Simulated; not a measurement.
**EuZnGe**

**What was measured.** From “Anisotropic magnetotransport properties coupled with spiral spin modulation in a triangular-lattice magnet EuZnGe”, 2022, arxiv:2208.02385, for a bulk crystal of EuZnGe at 300 K: lattice constant a 4.37 ± 0.0005 Å; lattice constant c 8.5994 ± 0.0005 Å.

The results are compared with them further down.

Method: PBE+U (U_eff = 6 eV on Eu 4f), scalar-relativistic; collinear spin; PAW, 420 eV, Γ-centred 6×6×4 mesh, 0.05 eV Gaussian smearing; PAW files: the program's generated set soft_2.

```
Eu Ge Zn
1.0
     4.35899    0.00000    0.00000
    -2.17950    3.77500    0.00000
     0.00000    0.00000    8.76941
Eu Ge Zn
2 2 2
Direct
  0.00000 0.00000 0.50000
  0.00000 0.00000 0.00000
  0.66667 0.33333 0.25000
  0.33333 0.66667 0.75000
  0.66667 0.33333 0.75000
  0.33333 0.66667 0.25000
```

The chain of runs began from a structure of the Materials Project database, expanded in volume; all values here are this work's own. Such entries can be computed or ordered models and not known phases.

Magnetic state: ferromagnetic, site spin moments Eu 6.93 μB.

The geometry was relaxed with PBE+U and stays fixed; the gap of the first row includes a band path, the others are on their meshes. A negative pressure means that the level wants a smaller cell.

| level | k-mesh | gap (eV) | P (GPa) | largest spin moment (μB) | f electrons (Löwdin) |
| --- | --- | --- | --- | --- | --- |
| PBE+U (U_eff = 6 eV on Eu 4f) | 6×6×4 | metal | 0.0 | 6.93 | 6.98 |
| PBE+U (U_eff = 1 eV on Eu 4f) | 6×6×4 | metal | -1.5 | 6.84 | 6.88 |
| PBE+U (U_eff = 5 eV on Eu 4f) | 6×6×4 | metal | -0.2 | 6.93 | 6.98 |
| PBE+U (U_eff = 6 eV on Eu 4f) with spin–orbit coupling, moments started along [001] | 6×6×4 | metal | -0.1 | 6.49 | 6.98 |
| HSE06 | 6×6×4 | metal | -0.2 | 6.94 | 6.99 |

**Question.** Give the gap, the largest spin moment and the pressure for PBE+U (U_eff = 2 eV on Eu 4f) (6×6×4).

**Answer.** Gap zero (metallic), pressure -1.0 GPa, largest spin moment 6.87 μB.

**Reading the ladder.**

To first order a pressure P at this geometry moves the equilibrium volume by ΔV/V ≈ P/B0, with B0 = 44 GPa from PBE+U's equation of state: PBE+U (U_eff = 2 eV on Eu 4f) −1.02/43.8 = −2.3 %, about 23.5 Å³/atom; PBE+U (U_eff = 5 eV on Eu 4f) −0.16/43.8 = −0.4 %, about 24.0 Å³/atom; PBE+U (U_eff = 1 eV on Eu 4f) −1.49/43.8 = −3.4 %, about 23.2 Å³/atom; HSE06 −0.18/43.8 = −0.4 %, about 24.0 Å³/atom (from 24.05). These are estimates, not relaxations.

From U = 1 to 6 eV on Eu the pressure goes from -1.5 to 0.0 GPa, the crystal stays metallic, and the largest spin moment goes from 6.84 to 6.93 μB. A larger U localises the open shell and takes it out of the bonding, so the cell wants to grow.

**Against experiment.** Measured lattice constant a of EuZnGe: 4.37 Å (300 K; “Anisotropic magnetotransport properties coupled with spiral spin modulation in a triangular-lattice magnet EuZnGe”, 2022, arxiv:2208.02385). This calculation gives 4.359 Å (-0.3 %). Against the measured lattice constant c of EuZnGe, 8.5994 Å (300 K; “Anisotropic magnetotransport properties coupled with spiral spin modulation in a triangular-lattice magnet EuZnGe”, 2022, arxiv:2208.02385), the calculated 8.769 Å is off by +2.0 %. The calculation is for a static lattice, without zero-point motion or thermal expansion.

Site moments are integrated over atomic spheres, and over Gaussian weights of 0.5 Å with spin–orbit coupling, which catches less, so rows with and without it don't compare exactly; the coupling itself also lowers spin moments.

The run wasn't fully tested for a lower electronic state.

The hybrid's pressure is less tightly converged. Pressures are a third of the stress tensor's trace.

Run times: 13 of the runs behind this (inputs of 6 atoms) took 8.4 s to 3.9 min of wall time each (median 35 s), on 4 threads of Arm Neoverse V2. Among them: PBE+U single point (3 runs), 8.4 to 13 s each; PBE+U fixed-volume relaxation (7 runs), 29 to 53 s each; PBE+U single point with spin-orbit coupling, 70 s; HSE06 single point, 3.9 min. Launch command: `dft run input.yaml --threads 4 --pin off --max-ram 7168MiB --backend cpu --events-out ev --progress --plain --runs-dir out`. This isn't a like-for-like benchmark. The hosts were shared, so the times are rough. The program was a development build.
